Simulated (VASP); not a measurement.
The system is InAs.

```
In As
1.0
     4.31140    0.00000    0.00000
    -2.15570    3.73378    0.00000
     0.00000    0.00000    7.08879
In As
2 2
Direct
  0.66667 0.33333 0.50059
  0.33333 0.66667 0.00059
  0.66667 0.33333 0.87491
  0.33333 0.66667 0.37491
```

Measurements of this composition are mostly on another form, of space group No. 216.

| Property | Result |
| --- | --- |
| Program | VASP 6.6.1 |
| Task | relaxation of cell and atoms |
| Functional | PBEsol |
| Potentials or basis | VASP PAW PBE potentials, release 64 (In_d, As) |
| Cutoff | 520 eV |
| k mesh | 3 × 3 × 2 |
| Occupations | gaussian, width 0.02 eV |
| Spin | no spin polarisation |

At the start: pressure 0.5 GPa; volume 28.53 Å³/atom.

Problem. How do energy, volume and symmetry change on relaxing?

Solution. Over 9 steps the energy falls by 2.0 meV/atom and the volume is 28.79 Å³/atom (+0.9 %); space group P6_3mc (No. 186, to 0.05 Å).

The path:
```tsv
step	energy change (eV)	largest force (eV/Å)	pressure (GPa)	volume (Å³)
1	0.0000	0.1369	0.48	114.11
2	-0.0069	0.0937	-0.14	115.52
3	-0.0078	0.0333	0.01	115.16
4	-0.0078	0.0370	0.00	115.18
5	-0.0080	0.0241	-0.02	115.22
6	-0.0081	0.0034	-0.06	115.31
7	-0.0081	0.0007	-0.05	115.30
8	-0.0082	0.0001	0.04	115.10
9	-0.0082	0.0005	0.01	115.18
```

Final structure:
```
In As
1.0
     4.34677    0.00000    0.00000
    -2.17338    3.76441    0.00000
     0.00000    0.00000    7.03890
In As
2 2
Direct
  0.66667 0.33333 0.50065
  0.33333 0.66667 0.00065
  0.66667 0.33333 0.87485
  0.33333 0.66667 0.37485
```

Caveat: the k mesh is coarse (spacing up to 0.56 Å⁻¹), so the values aren't converged; the PAW data sets were made with another functional, which shifts forces and pressure a little.

Run time: the PBEsol cell relaxation behind this (4 atoms in its input) took 51 s (wall time) on one MPI rank of Intel Xeon 6975P-C (Granite Rapids). The command was `mpirun -np 1 vasp_std > vasp.out`. The host was shared, so the time is rough.
